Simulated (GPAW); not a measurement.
Write an ASE script for GPAW 26.7.0 that does the following.

| Item | Value |
| --- | --- |
| Task | relaxation of cell and atoms |
| Functional | revPBE |
| Dispersion | D4 |
| Potentials or basis | the program's PAW data sets (release 1.2.1) made for this functional |
| Cutoff | 600 eV |
| Basis | pw |
| k mesh | 8 × 8 × 8 |
| Occupations | fermi-dirac, width 0.05 eV |
| Spin | no spin polarisation |
| Target pressure | -1 GPa |
| Maxiter | 150 |
| Optimizer | BFGS |
| Fmax | 0.02 eV/Å |
| Max steps | 60 |
| Target pressure | -1 GPa |
| Convergence | density=1e-05 forces=0.0001 |

Crystal: Ge.

```
Ge
1.0
     0.00000    2.82891    2.82891
     2.82891    0.00000    2.82891
     2.82891    2.82891    0.00000
Ge
2
Direct
  0.75000 0.75000 0.75000
  0.50000 0.50000 0.50000
```

One way to write it, as run:

run.py

```python
from ase import Atoms
from ase.calculators.mixing import SumCalculator
from ase.filters import FrechetCellFilter
from ase.io import write
from ase.optimize import BFGS
from ase.units import GPa
from dftd4.ase import DFTD4
from gpaw import GPAW, PW

atoms = Atoms(['Ge', 'Ge'],
              cell=[[0.0, 2.82891, 2.82891],
                    [2.82891, 0.0, 2.82891],
                    [2.82891, 2.82891, 0.0]],
              scaled_positions=[[0.75, 0.75, 0.75],
                                [0.5, 0.5, 0.5]],
              pbc=True)

calc = GPAW(mode=PW(600),
            xc='revPBE',
            kpts={'size': (8, 8, 8), 'gamma': True},
            occupations={'name': 'fermi-dirac', 'width': 0.05},
            nbands=11,
            convergence={'density': 1e-05, 'forces': 0.0001},
            maxiter=150,
            txt='gpaw.txt')
atoms.calc = SumCalculator([calc, DFTD4(method='revpbe')])
opt = BFGS(FrechetCellFilter(atoms, scalar_pressure=-1 * GPa), trajectory='relax.traj', logfile='-')
done = opt.run(fmax=0.02, steps=60)
calc.write('gs.gpw')
write('result.traj', atoms)
print('Converged:', done)
print('Cell:', atoms.cell.cellpar().round(4))
print('Volume:', round(atoms.get_volume(), 4))
print(atoms.get_scaled_positions().round(5))
```

Potentials or basis: the program's PAW data sets (release 1.2.1) made for this functional, pw.

Launch:

```console
$ OMP_NUM_THREADS=1 python run.py
```

Results of the run:

```yaml
Relaxed_volume: 23.36 Å³/atom
Relaxed_cell: a = 4.043 Å, b = 4.043 Å, c = 4.043 Å, α = 60.00°, β = 60.00°, γ = 60.00°
Space_group_after_relaxing_to_0.05_Å: Fd-3m (No. 227)
Energy_change_on_relaxing_the_enthalpy_is_what_falls: -0.4 meV/atom
Ionic_steps: 3
Pressure_after_relaxing: -0.9 GPa
Band_gap_on_the_k_mesh: none (metal or under the smearing width)
Dispersion_energy_per_atom: -0.522 eV
```

Caveat: the real-space grid changes only in steps as the cell moves; pairwise dispersion overbinds metals, which lowers pressure and volume; this crystal is a semiconductor, whose small gap the functional closes, so the metal is an error of the method.

Run time: 30 s on 1 thread of Arm Neoverse V1, with other jobs on the host, peak memory 0.17 GiB.
